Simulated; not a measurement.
## What DFT gives for LiSn4Ru

```
Sn Ru Li
1.0
     0.00000    6.58903    0.00000
     6.58903    0.00000    0.00000
     3.29452    3.29452   -5.55366
Sn Ru Li
8 2 2
Direct
  0.70283 0.52337 0.27380
  0.52337 0.02337 0.27380
  0.02337 0.20283 0.27380
  0.20283 0.70283 0.27380
  0.79717 0.29717 0.72620
  0.97663 0.79717 0.72620
  0.47663 0.97663 0.72620
  0.29717 0.47663 0.72620
  0.25000 0.25000 0.50000
  0.75000 0.75000 0.50000
  0.00000 0.00000 0.00000
  0.50000 0.50000 0.00000
```

Method: PBE, no spin polarisation; PAW, plane waves to 420 eV, 6×6×6 Γ-centred mesh, fermi-dirac occupations (width 0.1 eV), atoms fixed.

- Formation energy: -0.23 eV an atom against the elements' usual phases (free molecules for gases, crystals otherwise, with no correction for O₂ or N₂), so it is bound against them; other compounds may still compete. Relaxing would lower it.
- Stress: The pressure is 4.7 GPa (compression positive), so with the atoms held at these fractions the cell would first expand.
- Charges: Bader charges in e: Li +0.83, Sn +0.03, Ru -0.95. In the mean Li gives up most and Ru takes most.
- Contacts: Sn–Ru at 2.78 Å: least valence density 0.35 e/Å³ and ELF 0.41 there. Ru–Li at 2.78 Å: least valence density 0.11 e/Å³ and ELF 0.07 there. Sn–Li at 2.90 Å: least valence density 0.08 e/Å³ and ELF 0.06 there. These are pseudo-fields; inside the PAW spheres they differ from the all-electron ones.
- At the Fermi level: It is a metal, with about 4.9 states/eV a cell as the mean within 0.25 eV of the Fermi level, mostly Sn p (62 %) and Ru d (23 %).

Origin: a database entry at a rescaled volume.

Cost: 2.5 min on 1 thread of Intel(R) Xeon(R) Platinum 8488C (Sapphire Rapids) (shared host), peak memory 1.2 GiB (start from a saved density). The time holds forces, stress, Bader, DOS, bands, ELF.
